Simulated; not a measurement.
How much do the gradients of Mg3BH3O6 depend on the method?

Cell: a structure deposited in the COD whose atoms were relaxed with PBE, the cell held.

Space group P6_3/m (No. 176); a = 8.9240, c = 3.1160 Å, γ = 120.00°.

```
site  Wyckoff  site symmetry       x       y       z
  Mg       6h            m..  0.3750  0.3426  0.2500
   B       2c           -6..  0.3333  0.6667  0.2500
   H       6h            m..  0.8314  0.8335  0.2500
 O15       6h            m..  0.7965  0.7116  0.2500
 O21       6h            m..  0.4455  0.6012  0.2500
```

One atom of each set is listed.

First run. All values are calculated (DFT, PBE, plane waves and PAW, scalar-relativistic, 420 eV cutoff, Γ-centred 3×3×7 k-points, Fermi–Dirac smearing 0.02 eV), not measured.

```csv
site,V_zz (10²¹ V/m²),η
Mg,0.77,0.25
B,2.72,0.00
H,4.30,0.00
O15,13.32,0.00
O21,-6.86,0.81
```

Second run. The same atoms and settings, except that the functional is r2SCAN and the cutoff is 500 eV.

Q: What does the second run give?

A: 

```
site   V_zz     η  change of V_zz
  Mg   0.75  0.31           -0.02
   B   2.84  0.00           +0.12
   H   4.22  0.00           -0.08
 O15  14.02  0.01           +0.70
 O21  -6.98  0.80           -0.12
```

The largest change of V_zz is on O15, from 13.32 to 14.02. In per cent, |V_zz| changes by -2 on Mg, +4 on B, -2 on H, +2 to +5 on O (all sites that start above 0.5).

For the first run: At this cell the PBE pressure is 8 GPa, so with PBE the cell would grow if it were relaxed.
For the second run: The largest force is 0.4 eV/Å, so the atoms aren't at the calculated equilibrium and relaxing them would move these values.

Of two timed runs behind this (inputs of 26 atoms), the shorter took 44 s of wall time and the longer 2.2 min, on one thread of Arm Neoverse V2. Launch command: `dft run input.yaml --threads 1 --pin off --max-ram 2560MiB --backend cpu --events-out ev --progress --plain --runs-dir out`. The hosts were shared, and the program was a development build.
